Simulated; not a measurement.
Sn2Ir:

```
Ir Sn
1.0
     0.00000    3.16900    3.16900
     3.16900    0.00000    3.16900
     3.16900    3.16900    0.00000
Ir Sn
1 2
Direct
  0.00000 0.00000 0.00000
  0.75000 0.75000 0.75000
  0.25000 0.25000 0.25000
```

Base run:

```yaml
Program: an electronic-structure code
Functional: PBEsol
Potentials_or_basis: built-in PAW
Cutoff: "420 eV (not typed: the program's choice for these potentials)"
k_mesh: 7 × 7 × 7
Occupations: fermi-dirac, width 0.05 eV
Spin: no spin polarisation
```

Its results: band gap on the k mesh none (metal or under the smearing width); pressure 0.2 GPa.

Task: The run is repeated on the same cell with these changes: k mesh from 7 × 7 × 7 to 4 × 4 × 4. What comes out?

Result: Band gap on the k mesh none (metal or under the smearing width); pressure -0.7 GPa.

Caveats: some runs use coarse meshes; spin-orbit coupling is left out, which moves the levels of the heavy elements; the PAW data sets come from PBE, with cores solved anew for the run's functional, which leaves a small shift of forces and pressure.

Timing: of two timed runs behind this (PBEsol band structure; inputs of 3 atoms), the shorter needed 2.9 s of wall time and the longer 4.8 s, on 2 threads of AMD EPYC 7R43 (Zen 3). The hosts were shared, so the times are rough. The program was a development build.
